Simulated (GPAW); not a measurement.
Runs of GPAW 26.7.0 on TiAu. The structure is cubic, space group Pm-3m (No. 221). The conventional cell has a = 3.254 Å, b = 3.254 Å, c = 3.254 Å, α = 90.00°, β = 90.00°, γ = 90.00°. Au (site symmetry m-3m) has 8 Ti at 2.82 Å as nearest neighbours. Ti (site symmetry m-3m) has 8 Au at 2.82 Å as nearest neighbours. Measurements of this composition are mostly on another form, of space group No. 51.

| task | level | potentials or basis | cell | k mesh | cutoff (eV) | smearing | maxiter | band path | band points | convergence | optimizer | gap on the mesh (eV) | pressure (GPa) | V0 of scaled cells (Å³/atom) | relaxed volume (Å³/atom) | B0 (GPa) |
| --- | --- | --- | --- | --- | --- | --- | --- | --- | --- | --- | --- | --- | --- | --- | --- | --- |
| equation of state | LDA | the program's PAW data sets (release 1.2.1) made for this functional, pw | as given | 8 × 8 × 8 | 600 | fermi-dirac 0.05 eV | 150 | - | - | - | - | - | - | (c) | - | 174 |
| band structure | PBEsol | PAW data sets generated in the run's folder for this functional, pw | as given | 8 × 8 × 8 | 600 | fermi-dirac 0.05 eV | 150 | GXMGRX,MR | 100 | - | - | - | (a) | - | - | - |
| single point | LDA | the program's PAW data sets (release 1.2.1) made for this functional, pw | as given | 8 × 8 × 8 | 600 | gaussian 0.05 eV | 150 | - | - | - | - | none | -8.7 | - | - | - |
| single point | LDA | the program's PAW data sets (release 1.2.1) made for this functional, pw | as given | 7 × 7 × 7 | 500 | fermi-dirac 0.05 eV | 120 | - | - | default | - | none | -8.5 | - | - | - |
| relaxation of cell and atoms | PBEsol+D3(BJ)+ATM | PAW data sets generated in the run's folder for this functional, pw | relaxed | 8 × 8 × 8 | 600 | fermi-dirac 0.05 eV | 150 | - | - | density=1e-05 forces=0.0001 | BFGS | none | 0.0 | - | 16.27 | - |
| equation of state | PBEsol | PAW data sets generated in the run's folder for this functional, pw | as given | 8 × 8 × 8 | 600 | fermi-dirac 0.05 eV | 150 | - | - | - | - | - | - | (b) | - | 160 |
| relaxation of cell and atoms | PBEsol+D4 | PAW data sets generated in the run's folder for this functional, pw | relaxed | 8 × 8 × 8 | 600 | fermi-dirac 0.05 eV | 150 | - | - | density=1e-05 forces=0.0001 | BFGS | none | 0.0 | - | 16.49 | - |
| relaxation of cell and atoms | PBEsol | PAW data sets generated in the run's folder for this functional, pw | relaxed | 8 × 8 × 8 | 600 | fermi-dirac 0.05 eV | 150 | - | - | density=1e-05 forces=0.0001 | BFGS | none | 0.1 | - | 16.71 | - |

Alike in all rows: no spin polarisation.

Estimate the missing entries.

(a) -4.5; (b) 16.77; (c) 16.33.

Caveats: with these Cu and Au data sets, volumes or pressures lay over 1.5 % or 2 GPa off other programs in two to four cells of ten; the real-space grid changes only in steps as the cell moves (some runs); pairwise dispersion overbinds metals, which lowers pressure and volume (some runs); the cutoff is short for stress and forces, so pressures can be off by a GPa or more (some runs).

A k mesh can miss the band edges, and the runs leave out spin-orbit coupling on Au.

A gap of «none» marks a metal or a gap under the smearing width.

Not every run made on this cell is shown here.

Run times: 8 timed runs behind this (inputs of 2 atoms) took 11 s to 1.7 min of wall time each (median 49 s), on one thread of Arm Neoverse V1 or Arm Neoverse V2. For example: LDA single point (2 runs), 11 to 17 s each; PBEsol band structure, 41 s; PBEsol cell relaxation, 41 s; PBEsol+D4 cell relaxation, 57 s; LDA equation of state, 93 s; PBEsol equation of state, 1.7 min. This isn't a like-for-like benchmark. The hosts were shared with other jobs, which can slow a run.
